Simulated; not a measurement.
LiAg: electron density at the nuclei under pressure

```
CELL_PARAMETERS angstrom
3.16800 0.00000 0.00000
0.00000 3.16800 0.00000
0.00000 0.00000 3.16800
ATOMIC_POSITIONS crystal
Li 0.00000 0.00000 0.00000
Ag 0.50000 0.50000 0.50000
```

Atoms are numbered in the order listed.

The cell is COD entry 9008815, as deposited and not checked against the literature; nothing was relaxed.

Theory: DFT, PBE, all-electron PAW with datasets made for the crystal, scalar-relativistic.

Settings: a Γ-centred 13×13×13 k mesh, Fermi–Dirac smearing of 0.05 eV, cutoff 260 eV (chosen by the program for this cell), no spin polarisation.

The contact density is the mean electron density over the nuclear volume; its changes follow the s electrons' response to bonding and compression. Changes below are taken from the unscaled cell, where it is 94.7138 e/Å³ at Li1, 948447 e/Å³ at Ag2.

```json
{"V/V(cell)": "0.9405", "P (GPa)": "3.5", "Δρ(0) Li1 (e/Å³)": "?", "Δρ(0) Ag2 (e/Å³)": "?"}
{"V/V(cell)": "1.0000", "P (GPa)": "0.4", "Δρ(0) Li1 (e/Å³)": "0.00", "Δρ(0) Ag2 (e/Å³)": "0.00"}
{"V/V(cell)": "1.0600", "P (GPa)": "-1.8", "Δρ(0) Li1 (e/Å³)": "-0.05", "Δρ(0) Ag2 (e/Å³)": "?"}
```

**Question.** What belongs in the row "0.9405", column "Δρ(0) Li1 (e/Å³)"?

**Answer.** 0.06.

**Question.** Give the missing entry: row "0.9405", column "Δρ(0) Ag2 (e/Å³)".

**Answer.** 3.66.

**Question.** Fill in "Δρ(0) Ag2 (e/Å³)" for the row "1.0600".

**Answer.** -3.18.

The datasets are made afresh for each cell, so very small changes are uncertain.

Cost: 3 timed runs behind this (inputs of 2 atoms) took 5.4 to 11 s of wall time each, on one thread (processor not recorded). The program was a development build.
